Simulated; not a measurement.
## All-electron card of Sr2Bi

```
CELL_PARAMETERS angstrom
-2.50500 2.50500 8.84000
2.50500 -2.50500 8.84000
2.50500 2.50500 -8.84000
ATOMIC_POSITIONS crystal
Sr 0.50000 0.00000 0.50000
Sr 0.00000 0.50000 0.50000
Sr 0.32900 0.32900 0.00000
Sr 0.67100 0.67100 0.00000
Bi 0.13800 0.13800 0.00000
Bi 0.86200 0.86200 0.00000
```

Atom numbers follow the list: Sr1, Sr2, Sr3, Sr4, Bi5, Bi6.

Conventional cell: a = 5.010 Å, b = 5.010 Å, c = 17.680 Å, α = 90.00°, β = 90.00°, γ = 90.00°. Sr (atom 1) is surrounded by 4 Bi at 3.50 Å and 8 Sr at 3.54 to 3.93 Å. Sr (atom 3) has 5 Bi at 3.38 to 3.59 Å as nearest neighbours. Around Bi (atom 5) lie 9 Sr at 3.38 to 3.59 Å.

The cell is COD entry 9008355, as deposited and not checked against the literature; nothing was relaxed.

Spin–orbit coupling is left out, though it moves levels of the heavy atoms by tenths of an eV or more.

All numbers below come from DFT, PBE, all-electron LAPW, scalar-relativistic.

The runs use a Γ-centred 6×6×8 k mesh, Fermi–Dirac smearing of 0.05 eV, basis error target 1 meV/atom, no spin polarisation; this mesh doesn't keep the crystal's whole symmetry, which leaves small spurious terms.

```
Pressure at this cell : 2.26 GPa
Volume per atom       : 36.98 Å³
```

Predict this quantity. Largest force.

0.379 eV/Å on Sr3.

Give the computed value. Density of states at the Fermi level (0.2 eV bin).

1.03 states/eV per cell.

Give the computed value. Band gap.

None at this level of theory (metallic, semimetallic, or a small gap that the functional closes).

Stress xx, yy, zz (compression positive): what does the calculation give?

2.12, 2.12, 2.54 GPa.

Give the computed value. Löwdin charges (with 1.58 e of the cell spilling out of the atomic basis, so their sizes and signs hang on that basis).

Sr1 1.17, Sr3 1.43, Bi5 -1.82 e.

The run behind this (6 atoms in its input) took 1.8 min of wall time on 2 threads (processor not recorded). The program was a development build.
